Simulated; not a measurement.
## Could LiZn exist in this structure?

Plane-wave DFT with scalar-relativistic PAW potentials. The crystal relaxes under PBE to Fd-3m with a = 6.161 Å, 14.61 Å³/atom. No spin polarisation.

```
Li Zn
1.0
     0.00000    3.08026    3.08026
     3.08026    0.00000    3.08026
     3.08026    3.08026    0.00000
Li Zn
2 2
Direct
  0.50000 0.50000 0.50000
  0.75000 0.75000 0.75000
  0.00000 0.00000 0.00000
  0.25000 0.25000 0.25000
```

Q: Test it against the elements, against displacements at the zone centre and against strain.

A:
- Energy over the elements: -0.219 eV/atom (PBE, standard states in the same functional, gases uncorrected)
- Optical modes at Γ: all 9 real, 147 to 415 cm⁻¹ (PBEsol, no gap at this level, so no LO-TO term)
- Least eigenvalue of the elastic tensor: 26 GPa (PBEsol, smearing 0.15 eV on a cell relaxed with it; where the run has no gap this value hangs on mesh and smearing)

It passes all three tests. So it is a local minimum against everything tried and bound against the elements. Modes at other wave vectors, other structures and decomposition into other compounds weren't tested here. The modes and the tensor belong to cells relaxed at their own level (13.90 Å³/atom for the tensor), not to the cell shown; modes and shear constants soften as a cell grows, so the larger cell shown may fail a test that the smaller one passes.

Timing: 7 timed runs behind this needed 0.83 s to 2.8 min of wall time each (median 10 s), on 1 to 4 threads of Arm Neoverse V1 or Intel Xeon Platinum 8375C (Ice Lake), where recorded. Among them: PBE cell relaxation, 16 s on one thread; PBEsol elastic-constant run, 2.8 min on one thread. The times give a sense of scale, and aren't a controlled comparison. Some hosts were shared with other jobs. The program was a development build.
